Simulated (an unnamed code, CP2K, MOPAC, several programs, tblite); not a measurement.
# Many methods on one cell: SrBiO₂I (Cmcm)

A 10-atom cell of SrBiO₂I started from a crystallographic database, relaxed with r2SCAN in the unnamed code, was computed with several methods. Space group Cmcm (No. 63), orthorhombic; conventional cell a = 5.906 Å, b = 13.706 Å, c = 5.764 Å, 23.33 Å³ an atom. Sr has 4 O at 2.50 Å and 4 I at 3.55–3.70 Å; Bi has 4 O at 2.22 Å; I has 4 Sr at 3.55–3.70 Å; O has 2 Bi at 2.22 Å and 2 Sr at 2.50 Å. Calculated for a static, non-magnetic cell.

```cif
data_structure
_symmetry_space_group_name_H-M 'Cmcm'
_symmetry_Int_Tables_number 63
_cell_length_a 5.9060
_cell_length_b 13.7061
_cell_length_c 5.7642
_cell_angle_alpha 90.000
_cell_angle_beta 90.000
_cell_angle_gamma 90.000
_cell_volume 466.60
loop_
_atom_site_label
_atom_site_type_symbol
_atom_site_symmetry_multiplicity
_atom_site_Wyckoff_symbol
_atom_site_fract_x
_atom_site_fract_y
_atom_site_fract_z
_atom_site_occupancy
Sr1 Sr 4 c 0.00000 0.40706 0.75000 1
Bi1 Bi 4 c 0.00000 0.07299 0.75000 1
I1 I 4 c 0.50000 0.24403 0.75000 1
O1 O 8 e 0.23002 0.00000 0.50000 1
```

Gaps and times are for a single point on this cell; volume and bulk modulus come from each method's own relaxation or energy curve at fixed shape, which is too stiff where a cell has free coordinates or axes. Times are rough, from shared hosts (Arm Neoverse V1), and each method has its own mesh and cell size. A double dagger marks a value from a curve with shape and coordinates held. GFN1-xTB (tblite): levels, charges or heat of formation failed a check of plausibility, so no values are given. PM6 (MOPAC), PM7 (MOPAC), GFN1-xTB (tblite), GFN2-xTB (tblite) treat a cluster of cells at its zone centre, which samples few k points: where these miss a band edge, the gap comes out too large for that reason alone. Gaps from k meshes are read at a limited set of points (mesh, symmetry points, PBE's band edges), so each method's own least gap may be somewhat smaller. xTB and the PM methods were fitted mostly to molecules, and can miss a solid's gap by electronvolts. Minimal bases can be far off for gaps. d marks a direct gap, i an indirect one (no mark: not told apart), a dash a value that wasn't computed or didn't pass its checks.

```csv
method,kind,gap (eV),own volume (Å³/atom),bulk modulus (GPa),atoms computed,processor time
PM6 (MOPAC),semi-empirical,4.79,–,–,80,–
GFN1-xTB (tblite),tight binding,–,–,–,80,–
"light PBE (260 eV, its own mesh)",light plane-wave,2.88 i,–,–,10,5.8 s
GFN2-xTB (tblite),tight binding,1.65,–,–,80,–
PM7 (MOPAC),semi-empirical,5.53,22.14‡,93‡,80,–
PBE/SZV (CP2K),small basis,2.61 i,–,–,10,–
PBE,semilocal,2.90 i,24.04,63‡,10,47 s
PBE/DZVP (CP2K),small basis,2.93 i,24.59‡,62‡,10,–
r2SCAN,semilocal,3.34 i,23.33,72‡,10,100 s
```

Against r2SCAN (3.34 eV) the nearest gap at the points sampled is that of PBE/DZVP (CP2K) (-0.41 eV) and the farthest that of PM7 (MOPAC) (+2.19 eV). r2SCAN is only a yardstick of convenience: semilocal gaps usually lie below measured ones, which GLLB-SC and hybrids aim to mend.

Volumes against r2SCAN's: PBE +3.0 %.

Runs without a result: GLLB-SC (GPAW) (single point).

Spin-orbit coupling is left out; in compounds of Pb, Bi, Tl or Hg it can lower a gap by up to about 1 eV, split its edges or invert the bands.
